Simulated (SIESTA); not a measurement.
Runs of SIESTA 5.4.2 on CaF2 (Fluorite). Symmetry: Fm-3m, No. 225, cubic system. Conventional cell: a = 5.462 Å, b = 5.462 Å, c = 5.462 Å, α = 90.00°, β = 90.00°, γ = 90.00°. Around Ca (site symmetry m-3m) lie 8 F at 2.37 Å. F (site symmetry -43m) is surrounded by 4 Ca at 2.37 Å. 

```csv
task,level,potentials or basis,cell,k mesh,wannier functions,bands left out below,projections,wannier mesh,gap on the mesh (eV),pressure (GPa)
band structure,AM05,"PseudoDojo 0.4 standard (PBEsol files), DZP (energy shift 0.003 Ry; two zetas on semicore shells; d shell added on Ca)",as given,8 × 8 × 8,-,-,-,-,7.18,(b)
Wannier functions,PBE,"PseudoDojo 0.4 standard (PBE files), DZP (energy shift 0.003 Ry; two zetas on semicore shells; d shell added on Ca)","atoms moved at random, drawn with an rms of 0.05 Å",6 × 6 × 6,6,6,["F:p"],5 × 5 × 5,7.29,2.7
band structure,vdW-DF-cx,"PseudoDojo 0.4 standard (PBE files), DZP (energy shift 0.003 Ry; two zetas on semicore shells; d shell added on Ca)",as given,8 × 8 × 8,-,-,-,-,7.37,-0.1
band structure,PBEsol,"PseudoDojo 0.4 standard (PBEsol files), DZP (energy shift 0.003 Ry; two zetas on semicore shells; d shell added on Ca)",as given,8 × 8 × 8,-,-,-,-,7.15,-1.9
band structure,LDA,"PseudoDojo 0.4 standard (LDA files), DZP (energy shift 0.003 Ry; two zetas on semicore shells; d shell added on Ca)",as given,8 × 8 × 8,-,-,-,-,(c),(a)
single point,PBEsol,"PseudoDojo 0.4 standard (PBEsol files), DZP (energy shift 0.003 Ry; two zetas on semicore shells; d shell added on Ca)",as given,8 × 8 × 8,-,-,-,-,7.15,-1.9
band structure,BLYP,"PseudoDojo 0.4 standard (PBE files), DZP (energy shift 0.003 Ry; two zetas on semicore shells; d shell added on Ca)",as given,8 × 8 × 8,-,-,-,-,7.39,4.7
```

Alike in all rows: no spin polarisation; smearing fermi-dirac 0.05 eV; grid cutoff 800 Ry; energy shift 0.003 Ry.

Problem. Fill in the values left out.

Solution. (a) -6.4; (b) -0.6; (c) 6.95.

Caveats: the basis of atomic orbitals isn't converged, which shifts pressures, moduli and gaps; the potentials were made for another functional, which shifts forces and pressure (some runs).

A k mesh can miss the band edges.

Timing: 7 timed runs behind this (inputs of 3 atoms) took 29 s to 2.2 min of wall time each (median 43 s), on one thread of various AMD EPYC, Arm Neoverse and Intel Xeon processors. For example: LDA band structure, 29 s; BLYP band structure, 30 s; PBEsol band structure, 32 s; vdW-DF-cx band structure, 43 s; PBEsol single point, 99 s; AM05 band structure, 2.2 min. Launch command of the longest: `siesta CaF2.fdf > CaF2.out 2>&1`. This isn't a like-for-like benchmark. The hosts were shared with other jobs, which can slow a run.
